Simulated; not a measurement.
MgAu: enthalpy against pressure

MgAu, Pm-3m, a = 3.258 Å. The structure is a COD entry; whether it is the stable form wasn't checked. The program: PBEsol, PAW, 420 eV, Γ-centred 14×14×14 mesh on 2 atoms, Gaussian smearing 0.10 eV; no spin polarisation. Cell and atoms are relaxed at each pressure, and no other structure is tried, so the rows at high pressure may lie past a change of phase. y is the enthalpy over the state at zero pressure; there V0 = 17.291 Å³/atom. The pressures are the targets, met within 0.08 GPa.

| P (GPa) | y (eV/atom) |
| --- | --- |
| -1.0 | -0.1086 |
| 0.0 | 0.0000 |
| 1.0 | 0.1074 |
| 4.0 | 0.4233 |
| 12.0 | ? |
| 25.0 | 2.4470 |
| 50.0 | 4.5928 |
| 90.0 | 7.6842 |

Q: Fit y = c1 P + c2 P² + c3 P³ to the other rows, say what c1 and c2 mean, and predict the missing value.

A: Least squares on the rows shown. y = 0.10577 P − 0.00034384 P² + 1.3034×10⁻⁶ P³. Since dH/dP = V, c1 is V0: 0.10577 eV/GPa × 160.2 = 16.944 Å³ against 17.291; c2 = −V0/(2B0) gives B0 = 154 GPa, where a Birch–Murnaghan fit to the volumes of the same runs (not shown) gives 93 GPa: a cubic over this range folds the higher terms into c2. Above P = −c2/(3 c3) = 88 GPa the cubic's slope, the volume, would rise with pressure, so the form fails there. At P = 12.0 the fit asked for gives 1.2220 eV/atom. The run gave 1.2273 eV/atom, so the fit is 0.0053 eV/atom too low, within twice the rms miss on the fitted rows (0.0029 eV/atom).

Spin–orbit coupling is left out, which can shift energies with elements as heavy as these.

Cost: 8 of the runs behind this (inputs of 2 atoms) needed 8.8 to 15 s of wall time each (median 14 s), on one thread of Arm Neoverse V1. Of these: PBEsol cell relaxation, 14 s. Launch command of the longest: `dft run input.yaml --threads 1 --pin off --max-ram 2560MiB --backend cpu --events-out ev --progress --plain --runs-dir out`. The hosts were shared with other jobs. The program was a development build.
